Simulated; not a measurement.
# Cs (Im-3m): a series of runs, part 2 of 2

Earlier steps stand in the parts before.

**3. Relaxation of cell and atoms, PBE**

The input, input.yaml:

```yaml
crystal:
  lattice:
    - [-3.1284650614, 3.1284650614, 3.1284650614]
    - [3.1284650614, -3.1284650614, 3.1284650614]
    - [3.1284650614, 3.1284650614, -3.1284650614]
  atoms:
    - { symbol: Cs, position: [0.0, 0.0, 0.0] }
kpoints:
  mp_grid: { grid: [6, 6, 6] }
scf:
  occupations: { method: fermi_dirac, width: 0.05 }
hamiltonian:
  xc: pbe
  pseudopotentials: { kind: all_electron, lapw: { basis_error: 0.001 } }
output:
  forces: true
  stress: true
relax:
  f_tol: 0.02
  max_steps: 60
  cell: {}
```

Potentials or basis: all-electron LAPW, scalar-relativistic.

On the command line:

```console
> dft run input.yaml --threads 1 --pin off --max-ram 3072MiB --backend cpu --events-out ev --progress --plain --runs-dir out
```

The log of the run:

```text
Warning: RAYON_NUM_THREADS=1 ignored (pool sized by the plan → 1); use --threads N
The last accepted step is kept in <dir> (removed where the run ends without a failure and the disk answers)
LAPW: plane waves up to 3.471 Å⁻¹, error target 1.0e-3 eV per atom; small_component_spin mean_spin; Cs in spheres of 2.628 Å, 19 of its electrons in bands, Dirac shells [] (how accurate: hamiltonian.pseudopotentials.lapw.basis_error, Limitations)
Engine: dft, aarch64-unknown-linux-gnu
Pseudopotentials: kind: all_electron
Pseudopotential: Cs, LAPW, valence charge 19, lapw/all_electron/scalar/gaussian/Cs, Koelling and Harmon's equation, gaussian nucleus
Functional definition: PBE
  parameter kappa = 0.804
  parameter beta = 0.06672455060314922
  exchange = pbe_x(kappa = kappa, mu = beta*pi^2/3)
  correlation = pbe_c(beta = beta)
Crystal: 1 atoms, lattice volume = 122.477 Å³
Basis set: ecut = 45.910961561660784 eV, 79 PW (Γ), exchange–correlation at level 2
Bands: 14, of which v1, the nominal top of the filled ones, is band 10 counted from 1 (9 counted from 0)
Symmetry: 48 space group operations
Space group: Im-3m (ITA 229), of the structure as read, at distance tolerance 5.0e-5 Å
k-points: 16 of 216
Non-local potential: Cs, projectors of the file, none
Initial density: superposition of atomic densities (chi_scale 0.1, normalization cell)
Initial wavefunctions: plane waves of lowest kinetic energy (no species holds an atomic orbital)
Functional: x = pbe(κ = 0.804, μ = 0.2195149727645171), c = pbe(β = 0.06672455060314922)
iter 1 solved again at ethr=1.44e-5 eV; its pass at ethr=1.00e-1 eV (dr2=2.73e-3 eV) is discarded
SCF iter   1: F=—  HF=-211885.543894 eV  |F-HF|=—  |Δ(HF+E_count)|=         —  Δρ=8.71e-4  dr2=2.74e-3  ethr=1.44e-5  ⟨swp⟩=4.8  Hψ=1593  notcnv=0
preconditioner: auto → none  [insulator: Δε(μ)=0.141 eV  Ē_g=2.683 eV  σ=0.050 eV  W_gap=0.51  n_scr=12 (ndim 8)  ℏωp=3.4 eV  f_vac=0.003  D(μ)=2.50/eV (n_scr^D=12)  ε∞_Penn≈2.6]
SCF iter   2: F=—  HF=-211885.544959 eV  |F-HF|=—  |Δ(HF+E_count)|=   1.07e-3  Δρ=4.51e-4  dr2=7.34e-4  ethr=1.44e-5  ⟨swp⟩=2.0  Hψ=732  notcnv=0
iter 3 solved again at ethr=1.21e-7 eV; its pass at ethr=3.87e-6 eV (dr2=2.29e-5 eV) is discarded
SCF iter   3: F=—  HF=-211885.545872 eV  |F-HF|=—  |Δ(HF+E_count)|=   9.13e-4  Δρ=7.91e-5  dr2=2.29e-5  ethr=1.21e-7  ⟨swp⟩=2.0  Hψ=1188  notcnv=0
SCF iter   4: F=—  HF=-211885.545896 eV  |F-HF|=—  |Δ(HF+E_count)|=   2.37e-5  Δρ=8.43e-6  dr2=2.61e-7  ethr=1.21e-7  ⟨swp⟩=2.8  Hψ=744  notcnv=0
SCF iter   5: F=-211885.545897 eV  HF=-211885.545896 eV  |F-HF|=4.48e-8  |Δ(HF+E_count)|=   6.36e-7  Δρ=1.61e-6  dr2=8.77e-9  ethr=1.37e-9  ⟨swp⟩=2.8  Hψ=744  notcnv=0
SCF 1 converged in 5 iterations: F = -211885.545897 eV  dr2 = 8.77e-9
[... 20 lines left out ...]
SCF 3 converged in 3 iterations: F = -211885.547089 eV  dr2 = 7.64e-10
relax step   3: F+E_penalty+E_count = -211885.54708922 eV  Δ(F+E_penalty+E_count) = -1.047e-3 eV  max|allowed force component| = 0.000e0 eV/Å  Δτ_max = 0.0000 Å  P = +0.004 GPa  Ω = 117.239 Å³  (3 SCF iters, accepted)
iter 1 solved again at ethr=2.85e-12 eV; its pass at ethr=1.00e-1 eV (dr2=5.41e-10 eV) is discarded
SCF iter   1: F=—  HF=-211885.547088 eV  |F-HF|=—  |Δ(HF+E_count)|=         —  Δρ=5.09e-7  dr2=8.51e-10  ethr=2.85e-12  ⟨swp⟩=12.2  Hψ=2030  notcnv=0  reapply=12
preconditioner: auto → none  [insulator: Δε(μ)=0.137 eV  Ē_g=2.729 eV  σ=0.050 eV  W_gap=0.50  n_scr=12 (ndim 8)  ℏωp=3.4 eV  f_vac=0.000  D(μ)=2.53/eV (n_scr^D=12)  ε∞_Penn≈2.6]
SCF iter   2: F=-211885.547089 eV  HF=-211885.547089 eV  |F-HF|=2.91e-9  |Δ(HF+E_count)|=   6.68e-7  Δρ=3.03e-7  dr2=3.12e-10  ethr=2.85e-12  ⟨swp⟩=3.8  Hψ=820  notcnv=0
SCF 4 converged in 2 iterations: F = -211885.547089 eV  dr2 = 3.12e-10
relax step   4: F+E_penalty+E_count = -211885.54708916 eV  Δ(F+E_penalty+E_count) = +6.903e-8 eV  max|allowed force component| = 0.000e0 eV/Å  Δτ_max = 0.0000 Å  P = +0.004 GPa  Ω = 117.239 Å³  stress off target by 3.97e-3 GPa  SCF on the basis re-selected at this cell (its energy is not comparable with the rows above)  (2 SCF iters)
basis re-selected at this cell: Δ(F+E_penalty+E_count) = +6.903e-8 eV, ΔP = +0.000 GPa vs the last step (what re-selecting the basis moved, after the strain that the cell walked since its last selection, with what the two solves' SCF thresholds leave and, on support functions, any second-order correction that the steps lacked; it is no measure of the basis error at this ecutwfc). This SCF's stress stands 3.97e-3 GPa from its target on what of the cell is left free (relax.cell.stress_tol is 5.00e-2 GPa) and its largest allowed force component is 0.00e0 eV/Å (relax.f_tol is 2.00e-2 eV/Å): within both
SCF converged after 2 iterations
Free energy (F): -211885.547089 eV
Harris-Foulkes:  -211885.547089 eV  (|F-HF|=2.91e-9)
Internal energy: -211885.528890 eV  (E = F + TS)
E sigma→0 (E₀):  -211885.537989 eV
Entropy (-TS):   -0.018199 eV (-18.199 meV/atom)
Fermi energy:    3.220667 eV
--- Per-component energies (eV) ---
  E_band       = -764.574959
  E_kinetic    = 225250.932376
  E_xc         = -5239.771139
  E_electrostatic = -431896.690127  (all electrons and nuclei)
  E_smearing   = -0.018199  (= −TS)
  E_closure    = 0.000000  (closes the sum)
  E_atoms      = -211884.713165  (free atoms, spherical and without spin; not in F)
  Σ components = -211885.547089   (vs F -211885.547089, Δ=0.00e0)
  Basis errors (estimates in eV, not in F): energy 2.8e-4 per atom: plane waves 2.7e-4 (1.5e-4 summed), levels above the bands 1.8e-24, relativity 3.6e-8, radial functions 4.1e-6, core shells 5.0e-9; eigenvalues (radial functions only) 8.3e-7; not estimated: angular momenta, meshes, grids; target (lapw.basis_error) 1.0e-3; muffin-tin radii Cs 2.590 Å
--- Forces (eV/Å), atoms counted from 1 ---
  atom   1  Cs    -0.00000000     0.00000000    -0.00000000
  max |Σ_I F_I| component: 1.49e-32 eV/Å
--- Stress (GPa, compression-positive) ---
        0.003971       0.000000       0.000000
        0.000000       0.003971       0.000000
        0.000000       0.000000       0.003971
  P = ⅓ Tr σ = 0.0040 GPa (0.040 kbar)
--- Relaxed structure (3 steps of the walk, 3 accepted, 1 SCFs on fresh bases) ---
  F+E_penalty+E_count = -211885.54708916 eV   max|allowed force component| = 0.000e0 eV/Å   (the final SCF, on the basis selected at the relaxed cell)
  cell:  # Å, volume = 117.2386 Å³
    - [-3.0832132418152063, 3.0832132418152063, 3.0832132418152063]
    - [3.0832132418152063, -3.0832132418152063, 3.0832132418152063]
    - [3.0832132418152063, 3.0832132418152063, -3.0832132418152063]
  atoms:
    - { symbol: Cs, position: [0.0, 0.0, 0.0] }
```

It took 2.6 s on 1 thread of Arm Neoverse V1, shared host; peak memory 0.2 GiB.

Results:

```
Free energy                            : -211885.5471 eV
Relaxed volume                         : 117.24 Å³/atom
Relaxed cell                           : a = 5.340 Å, b = 5.340 Å, c = 5.340 Å, α = 109.47°, β = 109.47°, γ = 109.47°
Space group after relaxing (to 0.05 Å) : Im-3m (No. 229)
Energy gained by relaxing              : 1.2 meV/atom
Ionic steps                            : 4
Pressure after relaxing                : 0.0 GPa
```

The path:
```tsv
step	energy change (eV)	largest force (eV/Å)	volume (Å³)
1	0.0000	0.0000	122.48
2	-0.0001	0.0000	122.15
3	-0.0012	0.0000	117.24
4	-0.0012	0.0000	117.24
```

Final structure:
```
CELL_PARAMETERS angstrom
-3.08321 3.08321 3.08321
3.08321 -3.08321 3.08321
3.08321 3.08321 -3.08321
ATOMIC_POSITIONS crystal
Cs 0.00000 0.00000 0.00000
```

**4. Relaxation of cell and atoms, PBEsol**

input.yaml, as its differences from that of step 3:

```diff
@@ -12,3 +12,3 @@
 hamiltonian:
-  xc: pbe
+  xc: pbesol
   pseudopotentials: { kind: all_electron, lapw: { basis_error: 0.001 } }
```

On the command line:

```console
> dft run input.yaml --threads 1 --pin off --max-ram 3072MiB --backend cpu --events-out ev --progress --plain --runs-dir out
```

Wall time 3.4 s (1 thread of Arm Neoverse V1, shared host); peak memory 0.2 GiB.

Results (log left out):

```yaml
Free_energy: -211800.6038 eV
Relaxed_volume: 109.30 Å³/atom
Relaxed_cell: a = 5.217 Å, b = 5.217 Å, c = 5.217 Å, α = 109.47°, β = 109.47°, γ = 109.47°
Space_group_after_relaxing_to_0.05_Å: Im-3m (No. 229)
Energy_gained_by_relaxing: 8.8 meV/atom
Ionic_steps: 5
Pressure_after_relaxing: 0.0 GPa
```

The path:
```tsv
step	energy change (eV)	largest force (eV/Å)	volume (Å³)
1	0.0000	0.0000	122.48
2	-0.0010	0.0000	121.64
3	-0.0086	0.0000	107.21
4	-0.0088	0.0000	109.30
5	-0.0088	0.0000	109.30
```

Final structure:
```
Cs
1.0
    -3.01201    3.01201    3.01201
     3.01201   -3.01201    3.01201
     3.01201    3.01201   -3.01201
Cs
1
Direct
  0.00000 0.00000 0.00000
```

**5. The runs side by side**

| level | pressure (GPa) | relaxed volume (Å³/atom) |
| --- | --- | --- |
| LDA | 0.0 | 96.45 |
| PBE | 0.0 | 117.24 |
| PBEsol | 0.0 | 109.30 |

Alike in all rows: task relaxation of cell and atoms; potentials or basis all-electron LAPW, scalar-relativistic; no spin polarisation; cell relaxed; k mesh 6 × 6 × 6; smearing fermi-dirac 0.05 eV; basis error allowed 0.001 eV/atom.

Caveats: the volume moved by over 15 % (some runs).

Compare energies only between runs with the same functional and basis.
